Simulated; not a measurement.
# InTe (Fm-3m): further runs

Runs on InTe. Level: PBE. Tasks: single point.

Program: an electronic-structure code. These are calculated values, not measurements. Logs are shortened: lines on timing, memory, paths and dates and some standing lists are left out, and cuts for length are marked.

### 1 The crystal as given

Symmetry: Fm-3m, No. 225, cubic system. Conventional cell: a = 6.160 Å, b = 6.160 Å, c = 6.160 Å, α = 90.00°, β = 90.00°, γ = 90.00°. Te (site symmetry m-3m) has 6 In at 3.08 Å as nearest neighbours. In (site symmetry m-3m) has 6 Te at 3.08 Å as nearest neighbours.

### 2 Single point, PBE

input.yaml reads:

```yaml
crystal:
  lattice:
    - [0.0, 3.08, 3.08]
    - [3.08, 0.0, 3.08]
    - [3.08, 3.08, 0.0]
  atoms:
    - { symbol: Te, position: [0.5, 0.5, 0.5] }
    - { symbol: In, position: [0.0, 0.0, 0.0] }
hamiltonian:
  xc: pbe
  pseudopotentials: { kind: paw }
kpoints:
  mp_grid: { grid: [8, 8, 8] }
scf:
  occupations: { method: gaussian, width: 0.029 }
output:
  forces: true
  stress: true
  eigenvalues: true
```

Potentials or basis: built-in PAW.

The run is started by

```console
$ dft run input.yaml --threads 2 --pin off --max-ram 5632MiB --backend cpu --events-out ev --progress --plain --runs-dir out
```

Standard output:

```text
Warning: RAYON_NUM_THREADS=2 ignored (pool sized by the plan → 2); use --threads N
Engine: dft, aarch64-unknown-linux-gnu
Pseudopotentials: kind: paw
Pseudopotential: Te, paw, valence charge 16, recommended cutoff 420 eV (normal), Te.paw
Pseudopotential: In, paw, valence charge 13, recommended cutoff 420 eV (normal), In.paw
Functional definition: PBE
  parameter kappa = 0.804
  parameter beta = 0.06672455060314922
  exchange = pbe_x(kappa = kappa, mu = beta*pi^2/3)
  correlation = pbe_c(beta = beta)
Crystal: 2 atoms, lattice volume = 58.436 Å³
Basis set: ecut = 420 eV, 1139 PW (Γ), exchange–correlation on 60×60×60 points (8 copies of the dense FFT grid, shifted against one another)
Bands: 19, of which v1, the nominal top of the filled ones, is band 15 counted from 1 (14 counted from 0)
Symmetry: 48 space group operations
Space group: Fm-3m (ITA 225), of the structure as read, at distance tolerance 3.9e-5 Å
k-points: 29 of 512
Non-local potential: Te, projectors of the file, l = 0: 2, l = 1: 2, l = 2: 2, l = 3: 2
Non-local potential: In, projectors of the file, l = 0: 2, l = 1: 2, l = 2: 2, l = 3: 2
PAW form: soft (Blöchl's): semilocal exchange-correlation on the pseudo side does not see the compensation charge
PAW one-centre angular grid: Te, 590 points (default); XC on 64 Gauss nodes
PAW one-centre angular grid: In, 590 points (default); XC on 64 Gauss nodes
Initial density: superposition of atomic densities (neutral atoms: chi_scale 0, normalization atom), corrected by the library's trained network
Initial wavefunctions: pseudopotential atomic-orbital guess
Functional: x = pbe(κ = 0.804, μ = 0.2195149727645171), c = pbe(β = 0.06672455060314922)
SCF iter   1: F=—  HF=-12578.346963 eV  |F-HF|=—  |Δ(HF+E_count)|=         —  Δρ=9.03e-4  dr2=4.45e-4  ethr=1.77e-3  ⟨swp⟩=6.5  Hψ=2946  notcnv=0
preconditioner: auto → none  [insulator: Δε(μ)=0.113 eV  Ē_g=14.381 eV  σ=0.029 eV  W_gap=0.59  n_scr=14 (ndim 8)  ℏωp=21.2 eV  f_vac=0.009  D(μ)=3.53/eV (n_scr^D=26)  ε∞_Penn≈3.2]
SCF iter   2: F=—  HF=-12578.345558 eV  |F-HF|=—  |Δ(HF+E_count)|=   1.40e-3  Δρ=4.64e-4  dr2=1.39e-4  ethr=1.54e-6  ⟨swp⟩=2.2  Hψ=1293  notcnv=0
SCF iter   3: F=—  HF=-12578.345601 eV  |F-HF|=—  |Δ(HF+E_count)|=   4.34e-5  Δρ=1.99e-4  dr2=1.36e-5  ethr=4.78e-7  ⟨swp⟩=2.0  Hψ=817  notcnv=0
SCF iter   4: F=—  HF=-12578.345623 eV  |F-HF|=—  |Δ(HF+E_count)|=   2.16e-5  Δρ=9.45e-5  dr2=3.43e-6  ethr=4.68e-8  ⟨swp⟩=2.0  Hψ=672  notcnv=0
SCF iter   5: F=—  HF=-12578.345623 eV  |F-HF|=—  |Δ(HF+E_count)|=   3.55e-7  Δρ=1.64e-5  dr2=2.08e-7  ethr=1.18e-8  ⟨swp⟩=2.0  Hψ=962  notcnv=0
SCF iter   6: F=-12578.345623 eV  HF=-12578.345623 eV  |F-HF|=3.70e-9  |Δ(HF+E_count)|=   1.04e-7  Δρ=4.13e-6  dr2=6.85e-9  ethr=3.45e-10  ⟨swp⟩=6.8  Hψ=2551  notcnv=0
SCF 1 converged in 6 iterations: F = -12578.345623 eV  dr2 = 6.85e-9
SCF converged after 6 iterations
Free energy (F): -12578.345623 eV
Harris-Foulkes:  -12578.345623 eV  (|F-HF|=3.70e-9)
Internal energy: -12578.344152 eV  (E = F + TS)
E sigma→0 (E₀):  -12578.344888 eV
Entropy (-TS):   -0.001471 eV (-0.735 meV/atom)
Fermi energy:    10.039566 eV
--- Per-component energies (eV) ---
  E_band       = -276.660730
  E_kinetic    = 422.843215
  E_local      = -2317.868522  (includes V_loc(G=0)·N_el)
  E_nonlocal   = 56.694362
  E_hartree    = 1223.342172
  E_xc         = -340.351655
  E_vxc        = -204.296828  (∫ρ·V_xc dr)
  E_paw        = -8815.662656  (= ΣΔE_a)
  E_vpaw       = -680.722460  (= ΣTr[D̂ρ^β])
  E_aug_tail   = -0.000139  (compensation charges beyond the density's cutoff)
  E_ewald      = -2807.340929
  E_smearing   = -0.001471  (= −TS)
  E_closure    = 0.000000  (closes the sum)
  Σ components = -12578.345623   (vs F -12578.345623, Δ=0.00e0)
--- Forces (eV/Å), atoms counted from 1 ---
  atom   1  Te     0.00000000    -0.00000000     0.00000000
  atom   2  In    -0.00000000     0.00000000    -0.00000000
  max |Σ_I F_I| component: 4.09e-29 eV/Å
--- Stress (GPa, compression-positive) ---
        3.021813      -0.000000       0.000000
        0.000000       3.021813      -0.000000
        0.000000       0.000000       3.021813
  P = ⅓ Tr σ = 3.0218 GPa (30.218 kbar)
--- Band table (eV; the first three rows and the last of 29) ---
  k-point 0: bands = ["-27.1225", "-27.1225", "-27.1194", "-27.1194", "-27.1194", "-4.8061", "-4.8061", "-4.7844", "-4.7844", "-4.7844", "-2.7170", "7.7004", "8.2748", "8.2748", "8.2748", "15.2339", "15.2339", "15.2339", "15.4780"]
  k-point 1: bands = ["-27.1224", "-27.1224", "-27.1194", "-27.1193", "-27.1193", "-4.8104", "-4.8104", "-4.7845", "-4.7810", "-4.7810", "-2.5879", "6.2760", "8.2950", "8.2950", "9.5146", "14.1911", "14.3236", "14.3236", "15.5875"]
  k-point 2: bands = ["-27.1223", "-27.1223", "-27.1192", "-27.1189", "-27.1189", "-4.8222", "-4.8222", "-4.7849", "-4.7714", "-4.7714", "-2.2319", "4.6815", "8.3637", "8.3637", "10.5056", "13.0890", "13.0971", "13.0971", "15.9534"]
  k-point 28: bands = ["-27.1227", "-27.1218", "-27.1188", "-27.1188", "-27.1177", "-4.9472", "-4.8156", "-4.7744", "-4.7744", "-4.7422", "-0.9407", "4.4148", "5.4680", "5.4680", "10.2408", "12.4986", "15.2288", "15.2288", "18.0635"]
```

Wall time 1.1 s (2 threads of Arm Neoverse V1, shared host); peak memory 0.33 GiB.

Results:

```yaml
Free_energy: -12578.3456 eV
Pressure: 3.0 GPa
Band_gap_on_the_k_mesh: none (metal or under the smearing width)
```

Levels at points of the mesh, in eV from the Fermi level:
| k point | band 12 | band 13 | band 14 | band 15 | band 16 | band 17 |
| --- | --- | --- | --- | --- | --- | --- |
| (0.00, 0.00, 0.00) | -2.34 | -1.76 | -1.76 | -1.76 | 5.19 | 5.19 |
| (0.00, 0.00, -0.50) | -7.12 | -1.51 | -1.51 | 1.01 | 1.83 | 1.83 |
| (0.00, -0.50, -0.50) | -5.39 | -4.13 | -3.41 | -3.41 | 2.64 | 6.78 |

Spin-orbit coupling is left out, which matters for the levels of Te.

### 3 Single point, PBE

Changes to input.yaml since step 2:

```diff
@@ -14,3 +14,3 @@
 scf:
-  occupations: { method: gaussian, width: 0.029 }
+  occupations: { method: gaussian, width: 0.03 }
 output:
```

Potentials or basis: built-in PAW.

The run is started by

```console
$ dft run input.yaml --threads 2 --pin off --max-ram 5632MiB --backend cpu --events-out ev --progress --plain --runs-dir out
```

Standard output:

```text
Warning: RAYON_NUM_THREADS=2 ignored (pool sized by the plan → 2); use --threads N
[... 9 set-up lines as earlier in the session ...]
Crystal: 2 atoms, lattice volume = 58.436 Å³
Basis set: ecut = 420 eV, 1139 PW (Γ), exchange–correlation on 60×60×60 points (8 copies of the dense FFT grid, shifted against one another)
Bands: 19, of which v1, the nominal top of the filled ones, is band 15 counted from 1 (14 counted from 0)
[... 2 set-up lines as earlier in the session ...]
k-points: 29 of 512
[... 8 set-up lines as earlier in the session ...]
SCF iter   1: F=—  HF=-12578.347013 eV  |F-HF|=—  |Δ(HF+E_count)|=         —  Δρ=9.04e-4  dr2=4.46e-4  ethr=1.77e-3  ⟨swp⟩=6.4  Hψ=2930  notcnv=0
preconditioner: auto → none  [insulator: Δε(μ)=0.113 eV  Ē_g=14.381 eV  σ=0.030 eV  W_gap=0.59  n_scr=14 (ndim 8)  ℏωp=21.2 eV  f_vac=0.009  D(μ)=3.42/eV (n_scr^D=26)  ε∞_Penn≈3.2]
SCF iter   2: F=—  HF=-12578.345611 eV  |F-HF|=—  |Δ(HF+E_count)|=   1.40e-3  Δρ=4.64e-4  dr2=1.39e-4  ethr=1.54e-6  ⟨swp⟩=2.2  Hψ=1295  notcnv=0
SCF iter   3: F=—  HF=-12578.345654 eV  |F-HF|=—  |Δ(HF+E_count)|=   4.36e-5  Δρ=2.00e-4  dr2=1.36e-5  ethr=4.78e-7  ⟨swp⟩=2.0  Hψ=817  notcnv=0
SCF iter   4: F=—  HF=-12578.345674 eV  |F-HF|=—  |Δ(HF+E_count)|=   1.95e-5  Δρ=9.46e-5  dr2=3.43e-6  ethr=4.69e-8  ⟨swp⟩=2.0  Hψ=672  notcnv=0
SCF iter   5: F=—  HF=-12578.345674 eV  |F-HF|=—  |Δ(HF+E_count)|=   3.58e-7  Δρ=1.65e-5  dr2=2.09e-7  ethr=1.18e-8  ⟨swp⟩=2.0  Hψ=962  notcnv=0
SCF iter   6: F=-12578.345674 eV  HF=-12578.345674 eV  |F-HF|=3.87e-9  |Δ(HF+E_count)|=   1.05e-7  Δρ=4.17e-6  dr2=7.00e-9  ethr=3.45e-10  ⟨swp⟩=6.8  Hψ=2551  notcnv=0
SCF 1 converged in 6 iterations: F = -12578.345674 eV  dr2 = 7.00e-9
SCF converged after 6 iterations
Free energy (F): -12578.345674 eV
Harris-Foulkes:  -12578.345674 eV  (|F-HF|=3.87e-9)
Internal energy: -12578.344151 eV  (E = F + TS)
E sigma→0 (E₀):  -12578.344912 eV
Entropy (-TS):   -0.001523 eV (-0.762 meV/atom)
Fermi energy:    10.039181 eV
--- Per-component energies (eV) ---
  E_band       = -276.661374
  E_kinetic    = 422.843000
  E_local      = -2317.867658  (includes V_loc(G=0)·N_el)
  E_nonlocal   = 56.694360
  E_hartree    = 1223.341540
  E_xc         = -340.351507
  E_vxc        = -204.296656  (∫ρ·V_xc dr)
  E_paw        = -8815.662817  (= ΣΔE_a)
  E_vpaw       = -680.722723  (= ΣTr[D̂ρ^β])
  E_aug_tail   = -0.000139  (compensation charges beyond the density's cutoff)
  E_ewald      = -2807.340929
  E_smearing   = -0.001523  (= −TS)
  E_closure    = 0.000000  (closes the sum)
  Σ components = -12578.345674   (vs F -12578.345674, Δ=0.00e0)
--- Forces (eV/Å), atoms counted from 1 ---
  atom   1  Te     0.00000000    -0.00000000    -0.00000000
  atom   2  In    -0.00000000     0.00000000    -0.00000000
  max |Σ_I F_I| component: 3.01e-29 eV/Å
--- Stress (GPa, compression-positive) ---
        3.020999       0.000000       0.000000
        0.000000       3.020999      -0.000000
        0.000000       0.000000       3.020999
  P = ⅓ Tr σ = 3.0210 GPa (30.210 kbar)
--- Band table (eV; the first three rows and the last of 29) ---
  k-point 0: bands = ["-27.1225", "-27.1225", "-27.1195", "-27.1195", "-27.1195", "-4.8061", "-4.8061", "-4.7844", "-4.7844", "-4.7844", "-2.7170", "7.7004", "8.2748", "8.2748", "8.2748", "15.2339", "15.2339", "15.2339", "15.4780"]
  k-point 1: bands = ["-27.1225", "-27.1225", "-27.1194", "-27.1194", "-27.1194", "-4.8104", "-4.8104", "-4.7844", "-4.7810", "-4.7810", "-2.5880", "6.2760", "8.2949", "8.2949", "9.5146", "14.1911", "14.3236", "14.3236", "15.5875"]
  k-point 2: bands = ["-27.1224", "-27.1224", "-27.1193", "-27.1190", "-27.1190", "-4.8221", "-4.8221", "-4.7849", "-4.7714", "-4.7714", "-2.2319", "4.6815", "8.3636", "8.3636", "10.5056", "13.0890", "13.0971", "13.0971", "15.9534"]
  k-point 28: bands = ["-27.1227", "-27.1219", "-27.1189", "-27.1189", "-27.1178", "-4.9472", "-4.8155", "-4.7744", "-4.7744", "-4.7422", "-0.9407", "4.4148", "5.4680", "5.4680", "10.2408", "12.4986", "15.2288", "15.2288", "18.0635"]
```

It took 1 s on 2 threads of Arm Neoverse V1, shared host; peak memory 0.33 GiB.

Results:

| Property | Result |
| --- | --- |
| Free energy | -12578.3457 eV |
| Pressure | 3.0 GPa |
| Band gap on the k mesh | none (metal or under the smearing width) |

Spin-orbit coupling is left out, which matters for the levels of Te.
